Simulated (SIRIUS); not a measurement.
**AgI (Iodargyrite) under changes of volume**

One of the cells (34.302 Å³/atom); the others are scaled copies at fixed shape and fractional positions:

```
CELL_PARAMETERS angstrom
4.59000 0.00000 0.00000
-2.29500 3.97506 0.00000
0.00000 0.00000 7.52000
ATOMIC_POSITIONS crystal
I 0.33333 0.66667 0.50000
I 0.66667 0.33333 0.00000
Ag 0.33333 0.66667 0.13000
Ag 0.66667 0.33333 0.63000
```

- Program: SIRIUS 7.12.0
- Functional: PBEsol
- Potentials or basis: PseudoDojo 0.4.1 PBEsol standard (scalar relativistic)
- Cutoff: 1127 eV
- Density cutoff: 4507 eV
- k mesh: 7 × 7 × 4
- Occupations: fermi-dirac, width 0.05 eV
- Spin: no spin polarisation

```csv
volume (Å³/atom),energy over the lowest point (meV/atom),pressure (GPa),largest force (eV/Å)
32.243,7.29,1.6,0.105
32.929,1.92,0.8,0.097
33.616,0.00,0.0,0.089
34.302,1.09,-0.6,0.082
34.988,?,?,?
35.674,10.88,-1.7,0.068
36.360,18.96,-2.1,0.062
```

Problem. What does the run at 34.988 Å³/atom give?

Solution. Energy over the lowest point 4.83 meV/atom; pressure -1.2 GPa; largest force 0.075 eV/Å.

Worked out: A Birch-Murnaghan fit of order 3 (a polynomial in V^(-2/3)) to the other rows has its minimum at 33.70 Å³/atom with B0 = V·E''(V) = 34 GPa and B' = 5.5 at fixed shape and positions, which overstates the stiffness. It gives 4.83 meV/atom at 34.988 Å³/atom, against the run's 4.83, and -dE/dV = -1.2 GPa, against -1.2.

Energies are extrapolated to zero smearing.

Run times: 7 timed runs behind this (PBEsol single point; inputs of 4 atoms) took 51 to 62 s of wall time each (median 57 s), on 4 threads of Intel Xeon 6975P-C (Granite Rapids). The hosts were shared with other jobs.
